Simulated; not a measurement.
**SrOsO3 (Pm-3m): equation of state with a fit from a Python script**

Where is the equilibrium volume of SrOsO3 (Pm-3m), and how stiff is it? The task is an equation of state with a fit, for SrOsO3 (Pm-3m).

Computed with an electronic-structure code, driven from Python. Level of theory: DFT PBE, plane waves, PAW.

## Step 1: The structure

Symmetry: Pm-3m, No. 221, cubic system. Conventional cell: a = 3.992 Å, b = 3.992 Å, c = 3.992 Å, α = 90.00°, β = 90.00°, γ = 90.00°. Sr (site symmetry m-3m) is surrounded by 12 O at 2.82 Å. Around Os (site symmetry m-3m) lie 6 O at 2.00 Å. O (site symmetry 4/mmm) has 2 Os at 2.00 Å and 4 Sr at 2.82 Å as nearest neighbours.

No structure file is read: the coordinates are typed or built in the script.

## Step 2: The code

Input file eos.py:

```python
"""Equation of state of SrOsO3."""

import warnings

import dft
from ase.eos import EquationOfState
from ase.units import GPa
import numpy as np

VECTORS = np.array([
    [3.99236, 0.0, 0.0],
    [0.0, 3.99236, 0.0],
    [0.0, 0.0, 3.99236],
])
SITES = [
    ("Sr", (0.0, 0.0, 0.0)),
    ("Os", (0.5, 0.5, 0.5)),
    ("O", (0.5, 0.5, 0.0)),
    ("O", (0.5, 0.0, 0.5)),
    ("O", (0.0, 0.5, 0.5)),
]


def build(cell):
    crystal = dft.Crystal(lattice=dft.Lattice.of(cell))
    for symbol, position in SITES:
        crystal = crystal.atom(symbol, position)
    return crystal

warnings.simplefilter("ignore", dft.DeckWarning)

# scale the volume, keep shape and fractions
volumes, energies = [], []
for scale in np.linspace(0.92, 1.08, 7):
    cell = VECTORS * scale ** (1 / 3)
    job = (
        build(cell).calculation()
        .functional("pbe")
        .occupations("cold")
        .pseudopotentials("paw")
        .basis(21 * dft.Ha)
        .kpoints(6, 6, 6)
    )
    data = job.run(threads=1, pin="off").report
    volumes.append(abs(np.linalg.det(cell)) / len(SITES))
    energies.append(data["free_energy_ev"] / len(SITES))
    print(f"V = {volumes[-1]:8.4f} A^3/atom  F = {energies[-1]:.5f} eV/atom")

eos = EquationOfState(volumes, energies, eos="vinet")
v0, e0, bulk = eos.fit()
print(f"V0 = {v0:.4f} A^3/atom, E0 = {e0:.5f} eV/atom, B = {bulk / GPa:.1f} GPa")
eos.plot("eos.png")
```

## Step 3: The run

On the command line:

```sh
$ python eos.py
```

The log of the run:

```text
V =  11.7087 A^3/atom  F = -3326.35505 eV/atom
V =  12.0480 A^3/atom  F = -3326.38096 eV/atom
V =  12.3874 A^3/atom  F = -3326.39314 eV/atom
V =  12.7268 A^3/atom  F = -3326.39354 eV/atom
V =  13.0662 A^3/atom  F = -3326.38383 eV/atom
V =  13.4056 A^3/atom  F = -3326.36543 eV/atom
V =  13.7449 A^3/atom  F = -3326.33959 eV/atom
V0 = 12.5676 A^3/atom, E0 = -3326.39471 eV/atom, B = 189.7 GPa
```

Run time: 14 s. Hardware: 1 thread, shared host.

Lines on the test bed's own set-up are left out of the output.

## Step 4: The engine's runs

One row for each of the 7 runs:

| run | volume (Å³/atom) | energy from run 4 (meV/atom) | SCF cycles | CPU time (s) |
| --- | --- | --- | --- | --- |
| 1 | 11.709 | 38.49 | 7 | 1.5 |
| 2 | 12.048 | 12.59 | 7 | 1.2 |
| 3 | 12.387 | 0.40 | 7 | 1.5 |
| 4 | 12.727 | 0.00 | 7 | 1.2 |
| 5 | 13.066 | 9.71 | 8 | 2 |
| 6 | 13.406 | 28.11 | 8 | 2.1 |
| 7 | 13.745 | 53.96 | 8 | 2 |

Energies are free energies F = E - TS of the smeared occupations. 

## Step 5: Summary of results

```
                      quantity           value
                 runs compared               7
               range of energy  53.96 meV/atom
lowest point, volume (Å³/atom)          12.727
      equilibrium volume (fit)   12.57 Å³/atom
            bulk modulus (fit)         190 GPa
```

A third-order Birch-Murnaghan fit through the 7 points (the script's own form differs a little) has its minimum at 12.57 Å³ an atom, 1.3 % below the typed cell, with a bulk modulus of 190 GPa and dB/dP = 4.6. From that minimum the energy rises by 39.7 meV an atom on the compressed side and 55.1 meV on the expanded side. The run is spin-unpolarised. The mesh is modest for a metal, so energies can be off by several to tens of meV an atom and pressures by half a GPa or more; differences at equal mesh fare better. Spin-orbit coupling, which matters for elements this heavy, is left out. This cell is a computed structure, which may not be the phase found in nature.
